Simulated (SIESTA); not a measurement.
Runs of SIESTA 5.4.2 on ScF3. Symmetry: Pm-3m, No. 221, cubic system. Conventional cell: a = 4.012 Å, b = 4.012 Å, c = 4.012 Å, α = 90.00°, β = 90.00°, γ = 90.00°. Sc (site symmetry m-3m) has 6 F at 2.01 Å as nearest neighbours. Around F (site symmetry 4/mmm) lie 2 Sc at 2.01 Å. 

| task | level | potentials or basis | cell | optimiser | force tolerance | gap on the mesh (eV) | pressure (GPa) | V0 of scaled cells (Å³/atom) | B0 (GPa) |
| --- | --- | --- | --- | --- | --- | --- | --- | --- | --- |
| equation of state | PBE | SG15 1.2 NC or PseudoDojo by element (PBE files), DZP (energy shift 0.002 Ry) | as given | - | - | - | - | 16.93 | (a) |
| band structure | PBE | PseudoDojo 0.4 standard (PBE files), SZ (energy shift 0.002 Ry; radii capped at 9.5 bohr) | as given | - | - | 5.25 | (c) | - | - |
| band structure | PBE | SPMS 1.0 NC or PseudoDojo by element (PBE files), DZP (energy shift 0.002 Ry) | as given | - | - | 6.08 | (b) | - | - |
| relaxation of cell and atoms | PBEJsJrLO | PseudoDojo 0.4 standard (PBE files), DZP (energy shift 0.002 Ry; radii capped at 9.5 bohr) | relaxed | CG | 0.02 eV/Å | 5.86 | 0.0 | - | - |
| equation of state | PBE | unnamed code (PBE files), DZP (energy shift 0.002 Ry; radii capped at 9.5 bohr) | as given | - | - | - | - | 16.96 | 85 |
| band structure | PW86PBE | PseudoDojo 0.4 standard (PBE files), DZP (energy shift 0.002 Ry) | as given | - | - | 5.99 | 5.7 | - | - |

Alike in all rows: no spin polarisation; k mesh 7 × 7 × 7; smearing fermi-dirac 0.05 eV; grid cutoff 800 Ry; energy shift 0.002 Ry.

**Question.** Estimate the missing entries.

**Answer.** (a) 91; (b) 4.9; (c) 0.4.

Caveats: the basis of atomic orbitals isn't converged, which shifts pressures, moduli and gaps; semicore shells carry a single zeta, which can move pressures by several GPa and volumes by a few percent (some runs); the potentials were made for another functional, which shifts forces and pressure (some runs); the basis has no polarisation orbitals (some runs); an odd mesh through Γ misses points on the zone boundary, where band edges often lie (some runs).

Wall times with 4 atoms in the input: PBE band structure (2 runs), 24 to 47 s each; PW86PBE band structure, 54 s; PBEJsJrLO cell relaxation, 2.3 min; PBE equation of state (2 runs), 5.1 to 6.4 min each. They ran on one thread of Arm Neoverse V1. This isn't a like-for-like benchmark. The hosts were shared with other jobs, which can slow a run.
